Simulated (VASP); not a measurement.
The system is B2W.

```
W B
1.0
     3.02000    0.00000    0.00000
    -1.51000    2.61540    0.00000
     0.00000    0.00000    3.05000
W B
1 2
Direct
  0.00000 0.00000 0.00000
  0.66667 0.33333 0.50000
  0.33333 0.66667 0.50000
```

* Program: VASP 6.6.1
* Task: single point
* Functional: PBEsol
* Potentials or basis: VASP PAW PBE potentials, release 64 (W_sv, B)
* Cutoff: 900 eV
* k mesh: 16 × 16 × 13
* Occupations: methfessel-paxton, width 0.1 eV
* Spin: no spin polarisation

On this cell: pressure 31.0 GPa; largest force under 0.003 eV/Å; band gap on the k mesh none (metal or under the smearing width).

The same run follows on a disturbed copy (grid = ENCUT=900 k=16x16x13 ISMEAR=1 SIGMA=0.1 PREC=Accurate EDIFF=1e-08 LREAL=False ADDGRID=False LASPH=True; atoms moved at random, drawn with an rms of 0.1 Å):

```
W B
1.0
     3.02000    0.00000    0.00000
    -1.51000    2.61540    0.00000
     0.00000    0.00000    3.05000
W B
1 2
Cartesian
  -0.0328 -0.0577 0.0343
  1.4897 0.7808 1.5837
  -0.0244 1.6955 1.5055
```

Task: What does the disturbed cell give?

Result: The energy (extrapolated to zero smearing) moves by +13.0 meV/atom; pressure 31.5 GPa; largest force 0.943 eV/Å; band gap on the k mesh none (metal or under the smearing width).

Forces on the atoms (eV/Å):
```
W    0.081 -0.084 -0.294
B   -0.098  0.714 -0.409
B    0.017 -0.629  0.703
```

Stress tensor (GPa, compression positive):
```
26.17 -0.04 -0.04
-0.04 26.46 -0.32
-0.04 -0.32 42.00
```

Caveats: the PAW data sets were made with another functional, which shifts forces and pressure a little; the pressure on the cell as given is tens of GPa (some runs).

Of two timed runs behind this (PBEsol single point; inputs of 3 atoms), the shorter needed 3.4 min of wall time and the longer 21 min, on one MPI rank of Intel Xeon Platinum 8488C (Sapphire Rapids). Launch command: `mpirun -np 1 vasp_std > vasp.out`. The hosts were shared with other jobs.
